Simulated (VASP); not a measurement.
Runs of VASP 6.6.1 on SiO2 (Quartz). Symmetry: P3_121, No. 152, trigonal system. The conventional cell has a = 4.862 Å, b = 4.862 Å, c = 5.365 Å, α = 90.00°, β = 90.00°, γ = 120.00°. Around Si (site symmetry 2) lie 4 O at 1.61 Å. O (site symmetry 1) is surrounded by 2 Si at 1.61 Å. 

```tsv
task	cell	gap on the mesh (eV)	pressure (GPa)	largest force (eV/Å)
relaxation of cell and atoms	relaxed	5.83	0.0	-
relaxation of shape and atoms at fixed volume	atoms relaxed at fixed volume from: a relaxed cell with its volume scaled by 1.06	(a)	-1.7	0.01
relaxation of shape and atoms at fixed volume	atoms relaxed at fixed volume	5.83	0.0	-
relaxation of shape and atoms at fixed volume	atoms relaxed at fixed volume from: a relaxed cell with its volume scaled by 0.96	5.97	1.7	0.01
relaxation of shape and atoms at fixed volume	atoms relaxed at fixed volume from: a relaxed cell with its volume scaled by 0.94	6.04	2.6	0.01
relaxation of shape and atoms at fixed volume	atoms relaxed at fixed volume from: a relaxed cell with its volume scaled by 1.02	(b)	-0.7	-
relaxation of shape and atoms at fixed volume	atoms relaxed at fixed volume from: a relaxed cell with its volume scaled by 1.04	5.70	-1.3	0.01
relaxation of shape and atoms at fixed volume	atoms relaxed at fixed volume from: a relaxed cell with its volume scaled by 0.98	5.89	0.7	-
```

Alike in all rows: level LDA; potentials or basis VASP PAW LDA potentials, release 64 (Si, O); no spin polarisation; k mesh 6 × 6 × 5; cutoff (eV) 600; smearing gaussian 0.03 eV.

Task: Estimate the missing entries.

Result: (a) 5.65; (b) 5.76.

Caveats: an odd mesh through Γ misses points on the zone boundary, where band edges often lie; the relaxation stopped at its first step, so nothing moved (some runs).

Wall-clock times with 9 atoms in the input: LDA cell relaxation, 1.8 min; LDA relaxation (7 runs), 32 s to 6.2 min each. They ran on 4 MPI ranks of AMD EPYC 7R13 (Zen 3). Launch command: `mpirun -np 4 vasp_std > vasp.out`. This isn't a like-for-like benchmark. The hosts were shared with other jobs, which can slow a run.
